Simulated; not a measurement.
Simulated. Plane-wave DFT: an element X is put into a periodic supercell of the crystal below and the atoms relax. X is one of the candidates, and is told by the neutral defect's formation energy over the elements (uncorrected), its moments where the run had spin, and its relaxed neighbours, eight at most.

```
cell
1.0
     7.0769    0.0000    0.0000
    -3.5384    6.1287    0.0000
     0.0000    0.0000    5.3729
Al La
2 6
Direct
  0.6667 0.3333 0.7500
  0.3333 0.6667 0.2500
  0.1811 0.3623 0.7500
  0.6377 0.8189 0.7500
  0.1811 0.8189 0.7500
  0.8189 0.6377 0.2500
  0.3623 0.1811 0.2500
  0.8189 0.1811 0.2500
```

host atoms in supercell: 24
functional: PBEsol
wave cutoff: 420 eV
k mesh: 3, 3, 3
k shift: 0, 0, 0 mesh steps
gaussian smearing: 0.05 eV
start displacement: 0 angstrom
electrons started on: no chosen atoms
candidate elements: O, Cl, Mn, Y, Hf, Bi
found formation energy: 2.176 eV
found moment change of cell: 2.99 muB
found absolute moment of cell: 5.33 muB
found largest move from host sites: 0.033 angstrom
found added atom moment: 3.84 muB

```json
{"supercell vector": "A", "supercell times a (host cell vectors)": "1", "supercell times b (host cell vectors)": "0", "supercell times c (host cell vectors)": "1"}
{"supercell vector": "B", "supercell times a (host cell vectors)": "0", "supercell times b (host cell vectors)": "1", "supercell times c (host cell vectors)": "1"}
{"supercell vector": "C", "supercell times a (host cell vectors)": "-1", "supercell times b (host cell vectors)": "-1", "supercell times c (host cell vectors)": "1"}
```

```csv
change element,change kind,change place a (host cell vectors),change place b (host cell vectors),change place c (host cell vectors)
X,on Al,-0.3333,-0.6667,1.75
```

| found neighbour element | found neighbour distance (angstrom) |
| --- | --- |
| La | 3.244 |
| La | 3.244 |
| La | 3.244 |
| La | 3.244 |
| La | 3.244 |
| La | 3.244 |
| La | 3.559 |
| La | 3.559 |

Question: Which element is X?

Answer: Mn.

Caveats: the atoms kept the symmetry of the start, so a distorted state could lie lower; the supercell is small.

Wall times: PBEsol single point (24 atoms), 11 s; PBEsol cell relaxation (8 atoms), 26 s; PBEsol relaxation (24 atoms), 2.3 min. They ran on 8 threads of Arm Neoverse V1. Launch command: `dft run input.yaml --threads 8 --pin off --max-ram 14336MiB --backend cpu --events-out ev --progress --plain --runs-dir out`. Each time covers all that its run computed. The machines were shared, and the program was a development build.
